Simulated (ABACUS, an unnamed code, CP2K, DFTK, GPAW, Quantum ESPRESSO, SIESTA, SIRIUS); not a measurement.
**Cost and result for the band gap of SiC**

Symmetry: F-43m, No. 216, cubic system. The conventional cell has a = 4.358 Å, b = 4.358 Å, c = 4.358 Å, α = 90.00°, β = 90.00°, γ = 90.00°. Si (site symmetry -43m) has 4 C at 1.89 Å as nearest neighbours. Around C (site symmetry -43m) lie 4 Si at 1.89 Å.

```csv
rung,level,program and potentials,cutoff (eV),k mesh,task,core time,chip,band gap (eV),notes
GGA,PBE,"unnamed code, all-electron LAPW, scalar-relativistic",-,4 × 4 × 4,single point,3 s,Intel Xeon Platinum 8375C Ice Lake,1.31,coarse mesh
GGA,PBE,"Quantum ESPRESSO, SG15 PBE 1.2",1197,4 × 4 × 4,single point,-,Arm Neoverse V1,1.34,coarse mesh
GGA,PBE,"unnamed code, all-electron LAPW, scalar-relativistic",-,6 × 6 × 6,single point,5.9 s,Intel Xeon Skylake/Cascade Lake,1.35,-
GGA,PBEsol,"ABACUS, PseudoDojo NC SR 0.4.1 PBEsol standard, plane waves",1116,10 × 10 × 10,single point,-,AMD EPYC 9R45 Zen 5,1.24,-
GGA,PBEsol,"unnamed code, PAW datasets made for the crystal",340,8 × 8 × 8,single point,9.4 s,AMD EPYC Zen 3,1.24,-
GGA,PBE,"unnamed code, PAW datasets made for the crystal",340,10 × 10 × 10,electric field gradients,12 s,Intel Xeon Skylake/Cascade Lake,1.36,-
GGA,PBEsol,"unnamed code, all-electron LAPW, scalar-relativistic",-,10 × 10 × 10,band structure,20 s,Intel Xeon Skylake/Cascade Lake,1.24,-
GGA,PBEint,"GPAW, PAW data sets generated for this functional",800,10 × 10 × 10,band structure,-,Intel Xeon Platinum 8488C Sapphire Rapids,1.21,-
GGA,PBEsol,"unnamed code, PAW datasets made for the crystal",340,10 × 10 × 10,band structure,22 s,Intel Xeon Skylake/Cascade Lake,1.24,-
LDA,LDA,"GPAW, PAW data sets generated for this functional",800,10 × 10 × 10,band structure,-,Intel Xeon Platinum 8488C Sapphire Rapids,1.31,-
GGA,PBE,"Quantum ESPRESSO, PseudoDojo 0.4.1 SR PBE standard",1116,10 × 10 × 10,band structure,-,Arm Neoverse V1,1.36,-
GGA,PBEsol,"SIRIUS, all-electron FP-LAPW, apw+lo standard",-,10 × 10 × 10,single point,-,Intel Xeon 6975P-C Granite Rapids,1.24,-
non-local van der Waals functional,C09-vdW,"GPAW, GPAW PAW data sets (gpaw-data 1.2.1)",800,10 × 10 × 10,band structure,-,Intel Xeon Platinum 8488C Sapphire Rapids,1.33,potentials made for PBE
GGA,PBE,"CP2K, POTENTIAL_UZH Si GTH-PBE-q4, C GTH-PBE-q4; TZVP-MOLOPT-PBE-GTH basis",-,10 × 10 × 10,single point,-,Arm Neoverse V2,1.55,atomic basis
GGA,PBE,"SIESTA, files PseudoDojo sr-pbe-0.4.1-standard, DZP (energy shift 0.003 Ry)",-,10 × 10 × 10,optical spectrum,-,Arm Neoverse V1,1.35,atomic basis
GGA,PBEsol,"DFTK, PseudoDojo SR PBEsol 0.4.1 standard (PBEsol)",1116,10 × 10 × 10,single point,-,Intel Xeon 6975P-C Granite Rapids,1.24,-
meta-GGA,TPSS,"GPAW, GPAW PAW data sets (gpaw-data 1.2.1)",800,10 × 10 × 10,band structure,-,Intel Xeon Platinum 8488C Sapphire Rapids,1.32,potentials made for PBE
GGA,PBEsol,"DFTK, cp2k.nc.sr.pbe.v0_1.largecore.gth (PBE, GTH)",1578,10 × 10 × 10,band structure,-,Intel Xeon Skylake/Cascade Lake,1.22,potentials made for PBE
```

Times are single runs on shared hosts and different chips, so they are rough; meshes, cutoffs and the tasks' sizes weigh on the time. All rows: no spin polarisation. Gaps are the least found on the k mesh or the band path, and a mesh can miss the band edges. The cell comes from a database and isn't always the measured one. Meshes differ between rows, which moves values too. All levels ran on this one cell, unrelaxed unless noted. Meshes are those of the run's cell of 2 atoms unless a note names another. Misses use the values as printed. Runs on faulty files, with rough fits or with known faults for this quantity aren't shown. No row holds spin-orbit coupling.

Measured: 2.4 eV (pmc:7200658, doi:10.1038/s41598-020-64415-4).

**Question.** Which of the timed runs without a coarse mesh or an atomic basis is the cheapest that comes within 0.3 eV of the measured band gap?

**Answer.** None of them does; the nearest misses by -1.04 eV. LDA and GGA gaps fall short mostly because these functionals lack the derivative discontinuity; the runs are for a static lattice, while measurements hold temperature and zero-point motion.

The version of Quantum ESPRESSO was 7.5.
